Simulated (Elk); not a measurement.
Runs of Elk 11.2.3 (patched build) on BP. Symmetry: F-43m, No. 216, cubic system. The conventional cell has a = 4.538 Å, b = 4.538 Å, c = 4.538 Å, α = 90.00°, β = 90.00°, γ = 90.00°. P (site symmetry -43m) has 4 B at 1.97 Å as nearest neighbours. B (site symmetry -43m) is surrounded by 4 P at 1.97 Å. 

```tsv
task	level	potentials or basis	tasks	muffin-tin radii	gmaxvr	lmaxapw	nxlo	rgkmax	gap on the mesh (eV)	V0 of scaled cells (Å³/atom)	B0 (GPa)
single point	PBE	APW+lo converged	[0, 33, 43, 53]	B 1.56, P 1.9 bohr	20	10	2	10	1.25	-	-
equation of state	PBE	APW+lo converged	-	B 1.56, P 1.9 bohr	20	10	2	10	-	(b)	(a)
equation of state	PBEsol	APW+lo converged	-	P 1.9, B 1.56 bohr	20	10	2	10	-	11.54	169
single point	PBE	APW+lo	[0]	B 1.56, P 1.9 bohr	14	9	-	8	1.25	-	-
equation of state	LDA	APW+lo converged	-	P 1.9, B 1.56 bohr	20	10	2	10	-	11.32	176
```

Alike in all rows: no spin polarisation; cell as given; k mesh 10 × 10 × 10; smearing fermi-dirac 0.05 eV.

**Question.** Fill in the values left out.

**Answer.** (a) 162; (b) 11.76.

A k mesh can miss the band edges.

Not every run made on this cell is shown here.

Time and hardware: 5 timed runs behind this (inputs of 2 atoms) took 13 s to 27 min of wall time each (median 12 min), on 2 to 4 threads of various Arm Neoverse and Intel Xeon processors. The hosts were shared, so the times are rough.
